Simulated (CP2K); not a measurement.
Runs of CP2K 2026.2 on HCl. The structure is orthorhombic, space group Fmmm (No. 69). The conventional cell has a = 5.030 Å, b = 5.350 Å, c = 5.710 Å, α = 90.00°, β = 90.00°, γ = 90.00°. Cl (site symmetry mmm) has 6 H at 2.51 to 2.85 Å as nearest neighbours. H (site symmetry mmm) is surrounded by 6 Cl at 2.51 to 2.85 Å. 

| task | level | cell | smearing | NGRIDS | gap on the mesh (eV) | pressure (GPa) |
| --- | --- | --- | --- | --- | --- | --- |
| single point | RPBE | as given | gaussian 0.1 eV | 4 | none | -7.5 |
| single point | PBE | atoms moved at random, drawn with an rms of 0.05 Å | fermi-dirac 0.05 eV | 4 | none | -9.0 |
| single point | PBEsol | as given | gaussian 0.05 eV | 5 | none | (a) |
| single point | PBE | as given | fermi-dirac 0.05 eV | 5 | none | -9.0 |

Alike in all rows: potentials or basis POTENTIAL_UZH Cl GTH-PBE-q7, H GTH-PBE-q1; TZVP-MOLOPT-PBE-GTH basis; no spin polarisation; k mesh 9 × 9 × 9.

**Question.** Estimate the missing entries.

**Answer.** (a) -10.6.

Caveats: the basis of atomic orbitals isn't converged, which shifts pressures, moduli and gaps; the potentials were made for another functional, which shifts forces and pressure (some runs).

A gap of «none» marks a metal or a gap under the smearing width.

Wall times with 2 atoms in the input: PBE single point (2 runs), 11 to 15 s each on one thread of Arm Neoverse V1; PBEsol single point, 18 s on one thread of Arm Neoverse N1; RPBE single point, 19 s on one thread of Arm Neoverse N1. Launch command: `OMP_NUM_THREADS=1 cp2k.psmp -i hcl_scf.inp -o hcl_scf.out`. Each time covers all that its run computed. The hosts were shared, so the times are rough.
